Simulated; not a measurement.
CaGa2:

```
Ga Ca
1.0
     4.23886    0.00000    0.00000
    -2.11943    3.67096    0.00000
     0.00000    0.00000    4.41641
Ga Ca
2 1
Cartesian
  2.1194 1.2237 2.2082
  0.0000 2.4473 2.2082
  0.0000 0.0000 0.0000
```

The cell comes from a database or a generator and needn't be the stable form of this composition.

* Program: an electronic-structure code
* Task: relaxation of cell and atoms
* Functional: PBE
* Potentials or basis: built-in PAW
* Cutoff: 420 eV (not typed: the program's choice for these potentials)
* k mesh: 7 × 7 × 6
* Occupations: fermi-dirac, width 0.05 eV
* Spin: no spin polarisation

At the start: volume 22.91 Å³/atom.

Task: How do energy, volume and symmetry change on relaxing?

Result: It ends after 11 steps and the volume is 22.48 Å³/atom (-1.8 %); space group P6/mmm (No. 191, to 0.05 Å).

The path:
```
step  energy change (eV)  largest force (eV/Å)  volume (Å³)
   1              0.0000                0.0000        68.72
   2             -0.0075                0.0000        69.96
   3             -0.0090                0.0000        70.31
   4             -0.0102                0.0000        70.27
   5             -0.0111                0.0000        69.83
   6             -0.0113                0.0000        69.55
   7             -0.0119                0.0000        69.17
   8             -0.0194                0.0000        68.13
   9             -0.0248                0.0000        67.56
  10             -0.0249                0.0000        67.45
  11             -0.0246                0.0000        67.45
```

Final structure:
```cif
data_structure
_symmetry_space_group_name_H-M 'P 1'
_symmetry_Int_Tables_number 1
_cell_length_a 4.3829
_cell_length_b 4.3829
_cell_length_c 4.0545
_cell_angle_alpha 90.000
_cell_angle_beta 90.000
_cell_angle_gamma 120.000
_cell_volume 67.45
loop_
_atom_site_label
_atom_site_type_symbol
_atom_site_fract_x
_atom_site_fract_y
_atom_site_fract_z
_atom_site_occupancy
Ga1 Ga 0.66667 0.33333 0.50000 1
Ga2 Ga 0.33333 0.66667 0.50000 1
Ca1 Ca 0.00000 0.00000 0.00000 1
```

Caveat: the plane-wave basis is chosen anew once the cell has moved, so the energies of steps on either side of that aren't comparable.

Time and hardware: the PBE cell relaxation behind this (3 atoms in its input) took 13 s on 2 threads of Intel Xeon Platinum 8488C (Sapphire Rapids), with a peak memory of 0.44 GiB. Command: `dft run input.yaml --threads 2 --pin off --max-ram 5632MiB --backend cpu --events-out ev --progress --plain --runs-dir out`. The host was shared, and the program was a development build.
